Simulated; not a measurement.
# CsBr: stationary points along a deformation path

Level of theory: DFT r2SCAN, scalar-relativistic, plane waves, PAW. Settings: plane waves to 500 eV, k-mesh 6×6×6 (Γ-centred), Gaussian smearing 0.05 eV. No spin polarisation. Energies are free energies at this smearing, counted from the undisturbed cell; pressure is positive in compression.

The starting cell (as given, not relaxed at this level; it stands at 0.4 GPa):

```xyz
2
Lattice="4.2860 0.0000 0.0000 0.0000 4.2860 0.0000 0.0000 0.0000 4.2860" Properties=species:S:1:pos:R:3 pbc="T T T"
Cs    0.0000    0.0000    0.0000
Br    2.1430    2.1430    2.1430
```

At fixed volume and fractional coordinates, lengths along (0.000, 0.000, 1.000) are scaled against those across it; ρ is that ratio over its starting value. V = 39.366 Å³/atom. Δσ is the stress along the axis less the mean stress across it (compression positive).

```
    ρ  ΔE (meV/atom)  Δσ (GPa) space group
0.707          314.4     14.15       P4/mmm
0.780          140.2      7.97       P4/mmm
0.850           54.6      4.41       P4/mmm
1.000            0.0      0.00        Pm-3m
1.200           64.3     -4.48       P4/mmm
1.300          139.0     -7.00       P4/mmm
1.414          257.0    -10.24       P4/mmm
```

Q: How does the stress give the slope of the energy, and where is the energy stationary?

A: Along the path d ln(length) is 2/3 d ln ρ on the axis and −1/3 d ln ρ across it, so dE/d ln ρ = −(2/3) V Δσ: the energy falls with ρ where Δσ is positive. Δσ vanishes or changes sign at ρ = 1.000 (Pm-3m), a minimum at 0.0 meV/atom. Pairs of stationary points between two samples would go unseen, and could change a minimum read from distant neighbours into a maximum. At ρ = 1.000 the cell is cubic, where symmetry alone makes the stress isotropic and the slope zero.

Cost: 7 runs of about 1.3 core-minutes in all, on Arm Neoverse N1 (shared hosts).